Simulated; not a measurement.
# SrZrO3, space group P4mm: cell relaxations under several functionals

Computed with the Python package of the program (0.2.0).

Notebook, run cell by cell (the value of a cell's last expression is shown):

```python
import dft as az
import numpy as np

def edges_and_angles(cell):
    cell = np.asarray(cell)
    a, b, c = np.linalg.norm(cell, axis=1)
    cosines = cell[1] @ cell[2] / (b * c), cell[0] @ cell[2] / (a * c), cell[0] @ cell[1] / (a * b)
    return (a, b, c, *np.degrees(np.arccos(cosines)))
```

```python
cell = (
    az.Lattice.from_parameters(4.176861, 4.176861, 4.274988, alpha=90, beta=90, gamma=90)
    .space_group(99, hermann_mauguin="P4mm")
    .atom("Sr", [0.5, 0.5, 0.558984])
    .atom("Zr", [0.0, 0.0, 0.004599])
    .atom("O", [0.0, 0.0, 0.479002])
    .atom("O", [0.5, 0.0, 0.950708])
)
```

```python
[site.symbol for site in cell.resolved().sites]
```

    ['Sr', 'Zr', 'O', 'O', 'O']

```python
setup = (
    cell.calculation()
    .basis(420)
    .kpoints(4)
    .occupations("fixed")
    .scf(tolerance=1e-09)
    .relax(cell=True, max_steps=40)
)
```

```python
levels = [("lda", "none"), ("blyp", "d3bj"), ("pbesol", "none")]
print("level            a       b       c    alpha   beta  gamma  V/atom  steps")
for name, dispersion in levels:
    seen = []
    run = setup.functional(name, dispersion=dispersion).session().plan()
    res = run.execute(on_event=lambda e: seen.append(e) if e["event"] == "relax_step" else None)
    cell = res.lattice.cell_ang
    label = name if dispersion == "none" else f"{name}+{dispersion}"
    print("{:13s} {:7.4f} {:7.4f} {:7.4f} {:6.2f} {:6.2f} {:6.2f}".format(label, *edges_and_angles(cell)), f"{abs(np.linalg.det(cell)) / len(res.lattice.sites):7.3f} {len(seen):5d}")
```

    level            a       b       c    alpha   beta  gamma  V/atom  steps
    DeckWarning: relax.cell: scf.convergence.dr2_threshold = 1e-9 eV is looser than the 5e-10 eV advised for a relaxation that steers and ends on the stress (1e-10 eV for each atom of the cell: 5). What an SCF threshold leaves in a stress goes as its square root, [...]
    lda            4.0706  4.0706  4.1690  90.00  90.00  90.00  13.816     9
    blyp+d3bj      4.1413  4.1413  4.1996  90.00  90.00  90.00  14.405    11
    pbesol         4.1077  4.1077  4.2005  90.00  90.00  90.00  14.175     9

From smallest to largest: LDA (13.82 Å³ an atom, -7.4 % against the start), PBEsol (14.18 Å³ an atom, -5.0 % against the start) and BLYP+D3BJ (14.41 Å³ an atom, -3.4 % against the start). The spread is 4.3 % in volume.

What to keep in mind:
- Spin is left out of this run.
- The structure comes from a database of computed cells and needn't be a stable or known phase.
- Warnings are shown shortened and without file and line.
- Processor time in the engine: 66 s on 1 thread of Intel(R) Xeon(R) Processor @ 2.30GHz (shared host), peak memory 0.58 GiB.
